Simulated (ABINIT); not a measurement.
# LaBi (Fm-3m) in ABINIT: reference runs

How does LaBi come out in PBE? The cell is run as given and disturbed.

Program: ABINIT 10.8.3 (patched build). These are calculated values, not measurements. Logs are shortened: lines on timing, memory, paths and dates and some standing lists are left out, and cuts for length are marked. The log counts tension as positive stress, the text compression.

## Step 1: The crystal as given

The structure is cubic, space group Fm-3m (No. 225). Conventional cell: a = 6.565 Å, b = 6.565 Å, c = 6.565 Å, α = 90.00°, β = 90.00°, γ = 90.00°. Bi (site symmetry m-3m) has 6 La at 3.28 Å as nearest neighbours. La (site symmetry m-3m) has 6 Bi at 3.28 Å as nearest neighbours.

## Step 2: Single point, PBE

run.abi reads:

```
# Pseudopotentials
pp_dirpath "./"
pseudos "Bi.GGA_PBE-JTH.xml, La.GGA_PBE-JTH.xml"

# Structure
structure "poscar:POSCAR"
natom 2

# Plane-wave basis
ecut 22.0
pawecutdg 44.0

# k points
kptopt 1
ngkpt 7 7 7
nshiftk 1
shiftk 0.0 0.0 0.0

# Exchange and correlation
ixc 11

# Bands and occupations
nband 20
occopt 3
tsmear 0.05 eV

# SCF cycle
nstep 100
tolvrs 1.0e-9

# Output
iomode 3
prtwf 0
prtden 0
prteig 0
prtebands 0
enunit 2
```

POSCAR reads:

```
LaBi
1.0
    0.0000000000      3.2825000000      3.2825000000
    3.2825000000      0.0000000000      3.2825000000
    3.2825000000      3.2825000000      0.0000000000
Bi La
1 1
Direct
    0.5000000000      0.5000000000      0.5000000000  Bi
    0.0000000000      0.0000000000      0.0000000000  La
```

Potentials or basis: JTH PAW PBE v2.0.

Started as:

```bash
$ abinit run.abi > log 2>&1
```

run.abo:

```text
.Version 10.8.3 of ABINIT
 Symmetries : space group Fm -3 m (#225); Bravais cF (face-center cubic)
================================================================================
 Values of the parameters that define the memory need of the present run
     intxc =       0    ionmov =       0      iscf =      17    lmnmax =      32
     lnmax =       8     mgfft =      40  mpssoang =       4    mqgrid =    3001
     natom =       2  nloc_mem =       2    nspden =       1   nspinor =       1
    nsppol =       1      nsym =      48    n1xccc =       1    ntypat =       2
    occopt =       3   xclevel =       2
       mpw =        2365          nfft =       64000          nkpt =          20
 PAW method is used; the additional fine FFT grid is defined by:
   mgfftf=        54    nfftf =    157464
================================================================================
================================================================================

--------------------------------------------------------------------------------
------------- Echo of variables that govern the present computation ------------
--------------------------------------------------------------------------------
 -outvars: echo values of preprocessed input variables --------
            acell      1.0000000000E+00  1.0000000000E+00  1.0000000000E+00 Bohr
              amu      2.08980370E+02  1.38905500E+02
             ecut      2.20000000E+01 Hartree
           enunit           2
              ixc          11
         kptrlatt        7    0    0      0    7    0      0    0    7
          kptrlen      6.14068246E+01
            natom           2
            nband          20
            ngfft          40      40      40
          ngfftdg          54      54      54
             nkpt          20
            nstep         100
             nsym          48
           ntypat           2
           occopt           3
        pawecutdg      4.40000000E+01 Hartree
         pawxcdev           0
           prtden           0
        prtebands           0
           prteig           0
            prtwf           0
            rprim      0.0000000000E+00  6.2030260083E+00  6.2030260083E+00
                       6.2030260083E+00  0.0000000000E+00  6.2030260083E+00
                       6.2030260083E+00  6.2030260083E+00  0.0000000000E+00
          spgroup         225
           tolvrs      1.00000000E-09
           tsmear      1.83746611E-03 Hartree
            typat      1  2
           useylm           1
           xangst      3.2825000000E+00  3.2825000000E+00  3.2825000000E+00
                       0.0000000000E+00  0.0000000000E+00  0.0000000000E+00
            xcart      6.2030260083E+00  6.2030260083E+00  6.2030260083E+00
                       0.0000000000E+00  0.0000000000E+00  0.0000000000E+00
             xred      5.0000000000E-01  5.0000000000E-01  5.0000000000E-01
                       0.0000000000E+00  0.0000000000E+00  0.0000000000E+00
            znucl       83.00000   57.00000

================================================================================

 chkinp: Checking input parameters for consistency.

================================================================================
== DATASET  1 ==================================================================

--- !DatasetInfo
iteration_state: {dtset: 1, }
dimensions: {natom: 2, nkpt: 20, mband: 20, nsppol: 1, nspinor: 1, nspden: 1, mpw: 2365, }
cutoff_energies: {ecut:  22.0, pawecutdg:  44.0, }
electrons: {nelect:   2.60000000E+01, charge:   0.00000000E+00, occopt:   3.00000000E+00, tsmear:   1.83746611E-03, }
meta: {optdriver: 0, ionmov: 0, optcell: 0, iscf: 17, paral_kgb: 0, }
...

 Exchange-correlation functional for the present dataset will be:
  GGA: Perdew-Burke-Ernzerhof functional - ixc=11
  J.P.Perdew, K.Burke, M.Ernzerhof, PRL 77, 3865 (1996)

 Real(R)+Recip(G) space primitive vectors, cartesian coordinates (Bohr,Bohr^-1):
 R(1)=  0.0000000  6.2030260  6.2030260  G(1)= -0.0806058  0.0806058  0.0806058
 R(2)=  6.2030260  0.0000000  6.2030260  G(2)=  0.0806058 -0.0806058  0.0806058
 R(3)=  6.2030260  6.2030260  0.0000000  G(3)=  0.0806058  0.0806058 -0.0806058
 Unit cell volume ucvol=  4.7735426E+02 bohr^3
 Angles (23,13,12)=  6.00000000E+01  6.00000000E+01  6.00000000E+01 degrees

 Coarse grid specifications (used for wave-functions):

 getcut: wavevector=  0.0000  0.0000  0.0000  ngfft=  40  40  40
         ecut(hartree)=     22.000   => boxcut(ratio)=   2.15956

 Fine grid specifications (used for densities):

 getcut: wavevector=  0.0000  0.0000  0.0000  ngfft=  54  54  54
         ecut(hartree)=     44.000   => boxcut(ratio)=   2.06221

--- Pseudopotential description ------------------------------------------------
[... 56 lines left out ...]
- [  0.0000000,   6.2030260,   6.2030260, ]
- [  6.2030260,   0.0000000,   6.2030260, ]
- [  6.2030260,   6.2030260,   0.0000000, ]
lattice_lengths: [   8.77240,    8.77240,    8.77240, ]
lattice_angles: [ 60.000,  60.000,  60.000, ] # degrees, (23, 13, 12)
lattice_volume:   4.7735426E+02
convergence: {deltae: -1.748E-11, res2:  1.791E-10, residm:  8.874E-04, diffor: null, }
etotal    :  -1.04238172E+02
entropy   :   0.00000000E+00
fermie    :   1.84015880E-01
cartesian_stress_tensor: # hartree/bohr^3
- [ -7.87766469E-05,   0.00000000E+00,   0.00000000E+00, ]
- [  0.00000000E+00,  -7.87766469E-05,   0.00000000E+00, ]
- [  0.00000000E+00,   0.00000000E+00,  -7.87766469E-05, ]
pressure_GPa:   2.3177E+00
xred      :
- [  5.0000E-01,   5.0000E-01,   5.0000E-01, Bi]
- [  0.0000E+00,   0.0000E+00,   0.0000E+00, La]
cartesian_forces: # hartree/bohr
- [ -0.00000000E+00,  -0.00000000E+00,  -0.00000000E+00, ]
- [ -0.00000000E+00,  -0.00000000E+00,  -0.00000000E+00, ]
force_length_stats: {min:   0.00000000E+00, max:   0.00000000E+00, mean:   0.00000000E+00, }
...

 Integrated electronic density in atomic spheres:
 ------------------------------------------------
 Atom  Sphere_radius  Integrated_density
    1        2.41231         12.33510243
    2        2.51647          7.87516952

================================================================================

 ----iterations are completed or convergence reached----

 Mean square residual over all n,k,spin=   81.556E-07; max=  88.741E-05
 reduced coordinates (array xred) for    2 atoms
       0.500000000000      0.500000000000      0.500000000000
       0.000000000000      0.000000000000      0.000000000000
 rms dE/dt=  0.0000E+00; max dE/dt=  0.0000E+00; dE/dt below (all hartree)
    1       0.000000000000      0.000000000000      0.000000000000
    2       0.000000000000      0.000000000000      0.000000000000

 cartesian coordinates (angstrom) at end:
    1      3.28250000000000     3.28250000000000     3.28250000000000
    2      0.00000000000000     0.00000000000000     0.00000000000000

 cartesian forces (hartree/bohr) at end:
    1     -0.00000000000000    -0.00000000000000    -0.00000000000000
    2     -0.00000000000000    -0.00000000000000    -0.00000000000000
 frms,max,avg= 0.0000000E+00 0.0000000E+00   0.000E+00  0.000E+00  0.000E+00 h/b

 cartesian forces (eV/Angstrom) at end:
    1     -0.00000000000000    -0.00000000000000    -0.00000000000000
    2     -0.00000000000000    -0.00000000000000    -0.00000000000000
 frms,max,avg= 0.0000000E+00 0.0000000E+00   0.000E+00  0.000E+00  0.000E+00 e/A
 length scales=  1.000000000000  1.000000000000  1.000000000000 bohr
              =  0.529177210544  0.529177210544  0.529177210544 angstroms
 Fermi (or HOMO) energy (hartree) =   0.18402   Average Vxc (hartree)=  -0.34681
 Eigenvalues (hartree) for nkpt=  20  k points:
 kpt#   1, nband= 20, wtk=  0.00292, kpt=  0.0000  0.0000  0.0000 (reduced coord)
  -1.01744   -0.61160   -0.61160   -0.60977   -0.60977   -0.60977   -0.41585   -0.41585
  -0.41585   -0.19951    0.19531    0.19531    0.19531    0.23083    0.23083    0.23083
   0.25208    0.25966    0.25966    0.26631
      occupation numbers for kpt#   1
   2.00000    2.00000    2.00000    2.00000    2.00000    2.00000    2.00000    2.00000
   2.00000    2.00000    0.00428    0.00428    0.00428    0.00000    0.00000    0.00000
   0.00000    0.00000    0.00000    0.00000
 prteigrs : prtvol=0 or 1, do not print more k-points.

 Fermi (or HOMO) energy (eV) =   5.00733   Average Vxc (eV)=  -9.43731
 Eigenvalues (   eV  ) for nkpt=  20  k points:
 kpt#   1, nband= 20, wtk=  0.00292, kpt=  0.0000  0.0000  0.0000 (reduced coord)
 -27.68591  -16.64240  -16.64240  -16.59263  -16.59263  -16.59263  -11.31586  -11.31586
 -11.31586   -5.42889    5.31458    5.31458    5.31458    6.28126    6.28126    6.28126
   6.85956    7.06584    7.06584    7.24655
 prteigrs : prtvol=0 or 1, do not print more k-points.

--- !EnergyTerms
iteration_state     : {dtset: 1, }
comment             : Components of total free energy in Hartree
kinetic             :  1.45259211002215E+01
hartree             :  2.47737944276803E+01
xc                  : -1.30856206232017E+01
Ewald energy        : -7.84284205419107E+01
psp_core            :  4.98449114663307E+00
local_psp           : -7.82347460021871E+01
PAW spherical_terms :  2.12265137357286E+01
internal            : -1.04238066757036E+02
'-kT*entropy'       : -9.64127217731042E-05
total_energy        : -1.04238163169758E+02
total_energy_eV     : -2.83646491958387E+03
...

--- !EnergyTermsDC
iteration_state     : {dtset: 1, }
comment             : '"Double-counting" decomposition of free energy'
band_energy         : -1.02291457173149E+01
Ewald energy        : -7.84284205419107E+01
psp_core            :  4.98449114663307E+00
xc_dc               : -2.64615240078452E+01
PAW spherical_terms :  5.89652401710372E+00
internal            : -1.04238075103334E+02
'-kT*entropy'       : -9.64127217731042E-05
total_energy_dc     : -1.04238171516056E+02
total_energy_dc_eV  : -2.83646514669821E+03
...

--- !EnergyTermsWithPAWCore
iteration_state     : {dtset: 1, }
comment             : 'Components of total free energy, including PAW core contributions'
Total energy        : -3.00244528519080E+04
Total energy DC     : -3.00244528602543E+04
Total energy (eV)   : -8.17006983377515E+05
Total energy DC (eV): -8.17006983604629E+05
...

 Cartesian components of stress tensor (hartree/bohr^3)
  sigma(1 1)= -7.87766469E-05  sigma(3 2)=  0.00000000E+00
  sigma(2 2)= -7.87766469E-05  sigma(3 1)=  0.00000000E+00
  sigma(3 3)= -7.87766469E-05  sigma(2 1)=  0.00000000E+00

-Cartesian components of stress tensor (GPa)         [Pressure=  2.3177E+00 GPa]
- sigma(1 1)= -2.31768897E+00  sigma(3 2)=  0.00000000E+00
- sigma(2 2)= -2.31768897E+00  sigma(3 1)=  0.00000000E+00
- sigma(3 3)= -2.31768897E+00  sigma(2 1)=  0.00000000E+00

== END DATASET(S) ==============================================================
================================================================================

 -outvars: echo values of variables after computation  --------
            acell      1.0000000000E+00  1.0000000000E+00  1.0000000000E+00 Bohr
           etotal     -1.0423817152E+02
            fcart     -0.0000000000E+00 -0.0000000000E+00 -0.0000000000E+00
                      -0.0000000000E+00 -0.0000000000E+00 -0.0000000000E+00
            rprim      0.0000000000E+00  6.2030260083E+00  6.2030260083E+00
                       6.2030260083E+00  0.0000000000E+00  6.2030260083E+00
                       6.2030260083E+00  6.2030260083E+00  0.0000000000E+00
           strten     -7.8776646881E-05 -7.8776646881E-05 -7.8776646881E-05
                       0.0000000000E+00  0.0000000000E+00  0.0000000000E+00
           xangst      3.2825000000E+00  3.2825000000E+00  3.2825000000E+00
                       0.0000000000E+00  0.0000000000E+00  0.0000000000E+00
             xred      5.0000000000E-01  5.0000000000E-01  5.0000000000E-01
                       0.0000000000E+00  0.0000000000E+00  0.0000000000E+00
 Calculation completed.
```

Run time: 54 s. Hardware: 1 thread of Arm Neoverse V1, shared host; peak memory 0.18 GiB.

Results:

| Property | Result |
| --- | --- |
| Free energy | -2836.4651 eV |
| Pressure | 2.3 GPa |
| Band gap on the k mesh | none (metal or under the smearing width) |
| Valence electrons inside the program's atomic spheres | Bi 12.34; La 7.88 |

Caveat: spin-orbit coupling is left out, which moves the levels of the heavy elements.

## Step 3: Single point, PBE

run.py reads:

```python
import json, os
import numpy as np
from ase.units import GPa
from ase.calculators.abinit import Abinit, AbinitProfile
from ase.io import read

atoms = read('LaBi.xyz')

profile = AbinitProfile(command='abinit', pp_paths=[os.path.abspath('pseudos')])
params = dict(
    pps='pawxml', xc='PBE',
    ecut=598.6505,
    pawecutdg=1197.301,
    kptopt=1,
    ngkpt=[7, 7, 7],
    nshiftk=1,
    shiftk=[0.0, 0.0, 0.0],
    ixc=11,
    nband=20,
    occopt=3,
    tsmear=0.05,
    nstep=100,
    tolvrs=1e-09,
    prtwf=0,
    prtden=0,
)

atoms.calc = Abinit(profile=profile, directory='run', **params)
energy = atoms.get_potential_energy()
forces = atoms.get_forces()
stress = atoms.get_stress()
print(f'energy {energy:.6f} eV')
print('forces (eV/A)')
print(np.round(forces, 5))
print('stress (GPa, Voigt, tension positive)', np.round(stress / GPa, 4))
json.dump(dict(energy=energy, forces=forces.tolist(), stress=stress.tolist(), cell=atoms.cell.tolist(), frac=atoms.get_scaled_positions(wrap=False).tolist()), open('results.json', 'w'))
```

LaBi.xyz reads:

```xyz
2
Lattice="0.0000000000 3.2825000000 3.2825000000 3.2825000000 0.0000000000 3.2825000000 3.2825000000 3.2825000000 0.0000000000" Properties=species:S:1:pos:R:3 pbc="T T T"
Bi     3.2825000000      3.2825000000      3.2825000000
La     0.0000000000      0.0000000000      0.0000000000
```

Potentials or basis: JTH PAW PBE v2.0.

Started as:

```bash
$ python run.py
```

What it wrote:

```text
energy -2836.464920 eV
forces (eV/A)
[[-0. -0. -0.]
 [-0. -0. -0.]]
stress (GPa, Voigt, tension positive) [-2.3177 -2.3177 -2.3177  0.      0.      0.    ]
```

abinit.in:

```text
ecut 598.6505 eV
ixc 11
kptopt 1
natom 2
nband 20
ngkpt
7 7 7
nshiftk 1
nsppol 1
nstep 100
occopt 3
pawecutdg 1197.301 eV
prtden 0
prtwf 0
shiftk
0.0 0.0 0.0
tolvrs 1e-09
tsmear 0.05 eV
#Definition of the unit cell
acell
1.00000000000000 1.00000000000000 1.00000000000000 Angstrom
rprim
0.00000000000000 3.28250000000000 3.28250000000000
3.28250000000000 0.00000000000000 3.28250000000000
3.28250000000000 3.28250000000000 0.00000000000000
chkprim 0 # Allow non-primitive cells
#Definition of the atom types
ntypat 2
znucl 57 83
#Enumerate different atomic species
typat
 2 1
pseudos "./pseudos/La.GGA_PBE-JTH.xml,
./pseudos/Bi.GGA_PBE-JTH.xml"
#Definition of the atoms
xcart
6.20302600805972 6.20302600805972 6.20302600805972
0.00000000000000 0.00000000000000 0.00000000000000
chkexit 1 # abinit.exit file in the running directory terminates after the current SCF
```

abinit.abo:

```text
.Version 10.8.3 of ABINIT
 Symmetries : space group Fm -3 m (#225); Bravais cF (face-center cubic)
================================================================================
 Values of the parameters that define the memory need of the present run
     intxc =       0    ionmov =       0      iscf =      17    lmnmax =      32
     lnmax =       8     mgfft =      40  mpssoang =       4    mqgrid =    3001
     natom =       2  nloc_mem =       2    nspden =       1   nspinor =       1
    nsppol =       1      nsym =      48    n1xccc =       1    ntypat =       2
    occopt =       3   xclevel =       2
       mpw =        2365          nfft =       64000          nkpt =          20
 PAW method is used; the additional fine FFT grid is defined by:
   mgfftf=        54    nfftf =    157464
================================================================================
================================================================================

--------------------------------------------------------------------------------
------------- Echo of variables that govern the present computation ------------
--------------------------------------------------------------------------------
 -outvars: echo values of preprocessed input variables --------
            acell      1.8897261259E+00  1.8897261259E+00  1.8897261259E+00 Bohr
              amu      1.38905500E+02  2.08980370E+02
          chkexit           1
          chkprim           0
             ecut      2.20000001E+01 Hartree
              ixc          11
         kptrlatt        7    0    0      0    7    0      0    0    7
          kptrlen      6.14068246E+01
[... 215 lines left out ...]
internal            : -1.04238075103335E+02
'-kT*entropy'       : -9.64127217132003E-05
total_energy_dc     : -1.04238171516057E+02
total_energy_dc_eV  : -2.83646514669823E+03
...

--- !EnergyTermsWithPAWCore
iteration_state     : {dtset: 1, }
comment             : 'Components of total free energy, including PAW core contributions'
Total energy        : -3.00244528519106E+04
Total energy DC     : -3.00244528602543E+04
Total energy (eV)   : -8.17006983377586E+05
Total energy DC (eV): -8.17006983604629E+05
...

 Cartesian components of stress tensor (hartree/bohr^3)
  sigma(1 1)= -7.87766399E-05  sigma(3 2)=  0.00000000E+00
  sigma(2 2)= -7.87766399E-05  sigma(3 1)=  0.00000000E+00
  sigma(3 3)= -7.87766399E-05  sigma(2 1)=  0.00000000E+00

-Cartesian components of stress tensor (GPa)         [Pressure=  2.3177E+00 GPa]
- sigma(1 1)= -2.31768876E+00  sigma(3 2)=  0.00000000E+00
- sigma(2 2)= -2.31768876E+00  sigma(3 1)=  0.00000000E+00
- sigma(3 3)= -2.31768876E+00  sigma(2 1)=  0.00000000E+00

== END DATASET(S) ==============================================================
================================================================================

 -outvars: echo values of variables after computation  --------
            acell      1.8897261259E+00  1.8897261259E+00  1.8897261259E+00 Bohr
           etotal     -1.0423817152E+02
            fcart     -0.0000000000E+00 -0.0000000000E+00 -0.0000000000E+00
                      -0.0000000000E+00 -0.0000000000E+00 -0.0000000000E+00
            rprim      0.0000000000E+00  3.2825000000E+00  3.2825000000E+00
                       3.2825000000E+00  0.0000000000E+00  3.2825000000E+00
                       3.2825000000E+00  3.2825000000E+00  0.0000000000E+00
           strten     -7.8776639854E-05 -7.8776639854E-05 -7.8776639854E-05
                       0.0000000000E+00  0.0000000000E+00  0.0000000000E+00
           xangst      3.2824999999E+00  3.2824999999E+00  3.2824999999E+00
                      -1.2307289653E-10 -1.2307289653E-10 -1.2307289653E-10
             xred      4.9999999998E-01  4.9999999998E-01  4.9999999998E-01
                      -1.8746823538E-11 -1.8746823538E-11 -1.8746823538E-11
 Calculation completed.
```

Run time: 58 s. Hardware: 1 thread of Arm Neoverse V1, shared host; peak memory 0.17 GiB.

Results:

- Free energy: -2836.4651 eV
- Pressure: 2.3 GPa
- Band gap on the k mesh: none (metal or under the smearing width)
- Valence electrons inside the program's atomic spheres: Bi 12.34; La 7.88

Levels at points of the mesh, in eV from the Fermi level:
| k point | band 10 | band 11 | band 12 | band 13 | band 14 | band 15 | band 16 | band 17 |
| --- | --- | --- | --- | --- | --- | --- | --- | --- |
| (0.00, 0.00, 0.00) | -10.44 | 0.31 | 0.31 | 0.31 | 1.27 | 1.27 | 1.27 | 1.85 |

Caveat: spin-orbit coupling is left out, which moves the levels of the heavy elements.

(Continued in part 2 of 2.)
